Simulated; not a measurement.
Deforming Zr2Cu

```
CELL_PARAMETERS angstrom
-1.61020 1.61020 5.59160
1.61020 -1.61020 5.59160
1.61020 1.61020 -5.59160
ATOMIC_POSITIONS crystal
Zr 0.34000 0.34000 0.00000
Zr 0.66000 0.66000 0.00000
Cu 0.00000 0.00000 0.00000
```

Atoms are numbered in the order listed.

The geometry is COD entry 1524981, unchecked; take it as a test cell.

Spin polarisation is left out, and whether a magnetic state lies lower isn't shown here.

Level of theory: DFT, LDA, PAW with the program's default frozen-core files, scalar-relativistic.

The runs use a Γ-centred 14×14×14 k mesh, Fermi–Dirac smearing of 0.05 eV, cutoff 420 eV, no spin polarisation; the PAW files were made with PBE, and the program remakes their frozen cores for this functional.

The unchanged cell is at -6.03 GPa.

In a metal, stresses and small energies carry noise from the k mesh.

x, y and z are the Cartesian axes of the cell as listed; fractional coordinates follow a strain, and an engineering shear is twice the off-diagonal strain component.

(1) One change gave: energy change +0.9 meV/atom; stress change (xx, yy, zz, yz, xz, xy) 0.01, 0.01, 0.02, 0.67, 0.67, 0.27 GPa, compression positive; change of the force on Zr1 (0.041, 0.041, 0.001) eV/Å. Which change was it?
A. equal xy, yz and zx engineering shear strains of -2 %
B. equal xy, yz and zx engineering shear strains of +1 %
C. equal xy, yz and zx engineering shear strains of -1 %
D. equal xy, yz and zx engineering shear strains of +2 %

## Answers

(1) C. For equal xy, yz and zx engineering shear strains of -2 %: energy change +3.7 meV/atom; stress change (xx, yy, zz, yz, xz, xy) 0.05, 0.05, 0.09, 1.36, 1.36, 0.56 GPa, compression positive; change of the force on Zr1 (0.082, 0.082, 0.003) eV/Å. For equal xy, yz and zx engineering shear strains of +1 %: energy change +0.9 meV/atom; stress change (xx, yy, zz, yz, xz, xy) 0.01, 0.01, 0.02, -0.65, -0.65, -0.25 GPa, compression positive; change of the force on Zr2 (0.041, 0.041, -0.001) eV/Å. For equal xy, yz and zx engineering shear strains of +2 %: energy change +3.4 meV/atom; stress change (xx, yy, zz, yz, xz, xy) 0.04, 0.04, 0.09, -1.27, -1.27, -0.48 GPa, compression positive; change of the force on Zr1 (-0.082, -0.082, 0.004) eV/Å.

Timing: 5 timed runs behind this (inputs of 3 atoms) took 53 to 81 s of wall time each (median 54 s), on one thread of Arm Neoverse V1. Launch command: `dft run input.yaml --threads 1 --pin off --max-ram 4096MiB --backend cpu --events-out ev --progress --plain --runs-dir out`. The hosts were shared with other jobs. The program was a development build.
